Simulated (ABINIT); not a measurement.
A run of ABINIT 10.8.3 (patched build) is set up as follows.

run.abi

```
# Datasets
ndtset 2

# Pseudopotentials
pp_dirpath "./"
pseudos "Sm.LDA_PW-JTH.xml, P.LDA_PW-JTH.xml"

# Structure
acell 4.0213827609 4.0213827609 4.0213827609 Angstrom
rprim
     0.0000000000     0.7071067812     0.7071067812
     0.7071067812     0.0000000000     0.7071067812
     0.7071067812     0.7071067812     0.0000000000
ntypat 2
znucl 62 15
natom 2
typat 1 2
chkprim 0
chksymtnons 0
tolsym 1.0e-6
xred
            0.0            0.0            0.0
            1/2            1/2            1/2

# Plane-wave basis
ecut 20.0
pawecutdg 40.0
ecutsm 0.5

# k points
ngkpt 4 4 4
nshiftk 4
shiftk
     0.5000000000     0.5000000000     0.5000000000
     0.5000000000     0.0000000000     0.0000000000
     0.0000000000     0.5000000000     0.0000000000
     0.0000000000     0.0000000000     0.5000000000

# Exchange and correlation
ixc 7

# Bands and occupations
nband 23
occopt 3
tsmear 0.00183747

# Spin
nsppol 2
spinat
     0.0000000000     0.0000000000     5.0000000000
     0.0000000000     0.0000000000     0.0000000000

# SCF cycle
nstep 80

# Output
prteig 0
prtebands 0
prtwf 0
prtden 0
prtpot 0

# Dataset 1: ground state
kptopt1 1
tolvrs1 1.0e-11
prtwf1 1
tolwfr1 1.0e-14
nbdbuf1 4
nline1 6

# Dataset 2: response at q = 0 to atomic displacements
rfphon2 1
rfatpol2 1 2
rfdir2 1 1 1
getwfk2 1
kptopt2 2
nqpt2 1
qpt2 0.0 0.0 0.0
tolvrs2 1.0e-8
```

File mrgddb.in:

```
merged_DDB
SmP
2
runo_DS1_DDB
runo_DS2_DDB
```

The input anaddb.abi:

```
ddb_filepath "merged_DDB"
output_file "anaddb.abo"
outdata_prefix "ana"
asr 2
chneut 0
dipdip 0
dieflag 0
enunit 0
eivec 1
nph1l 1
qph1l 0.0 0.0 0.0 1.0
```

Potentials or basis: JTH PAW LDA v2.0.

Command:

```console
$ abinit run.abi > log 2>&1
$ mrgddb < mrgddb.in > mrgddb.log 2>&1
$ anaddb anaddb.abi > anaddb.log 2>&1
```

Estimate the highest phonon frequency at Γ, LO-TO splitting left out.

219 cm⁻¹.

Estimate the net moment.

5.07 μB per cell.

Estimate the site moments.

Sm +5.21; P -0.10 μB.

What does it give for the pressure?

0.0 GPa.

Phonon frequencies in cm⁻¹ (negative: imaginary):
| q point | frequencies |
| --- | --- |
| (0.000, 0.000, 0.000) | 0 0 0 219 219 219 |

Caveat: the mesh is coarse for a metal's response; the magnetic or orbital state may not be the lowest. The state reached can hang on the start; a lower one may exist.

Cost: the LDA phonon run behind this took 5.7 min of wall time on one thread of Arm Neoverse V2. The host was shared, so the time is rough.
